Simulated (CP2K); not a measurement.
Runs of CP2K 2026.2 on Mg. The structure is cubic, space group Fm-3m (No. 225). Conventional cell: a = 4.489 Å, b = 4.489 Å, c = 4.489 Å, α = 90.00°, β = 90.00°, γ = 90.00°. Mg (site symmetry m-3m) is surrounded by 12 Mg at 3.17 Å. This isn't the form of Mg at room conditions, which is hcp.

```tsv
level	gap on the mesh (eV)	pressure (GPa)	relaxed volume (Å³/atom)
LDA	none	0.0	(a)
PBEsol	none	0.0	23.39
HLE16	none	0.0	19.53
PBE	none	0.0	23.89
```

Alike in all rows: task relaxation of cell and atoms; potentials or basis POTENTIAL_UZH Mg GTH-PBE-q10; TZVP-MOLOPT-PBE-GTH basis; no spin polarisation; cell relaxed; k mesh 8 × 8 × 8; smearing fermi-dirac 0.05 eV.

**Question.** Estimate the missing entries.

**Answer.** (a) 22.52.

Caveats: the basis of atomic orbitals isn't converged, which shifts pressures, moduli and gaps; the potentials were made for another functional, which shifts forces and pressure (some runs); the run breaks the cell's symmetry a little (some runs); the potentials were made for a functional far from this one (some runs).

A gap of «none» marks a metal or a gap under the smearing width.

Wall time of the runs: LDA cell relaxation, 14 s; PBE cell relaxation, 22 s; PBEsol cell relaxation, 22 s; HLE16 cell relaxation, 44 s. They ran on one thread of AMD EPYC 9R45 (Zen 5). Launch command: `OMP_NUM_THREADS=1 cp2k.psmp -i mg_vcrelax.inp -o mg_vcrelax.out`. Each time covers all that its run computed. The hosts were shared with other jobs, which can slow a run.
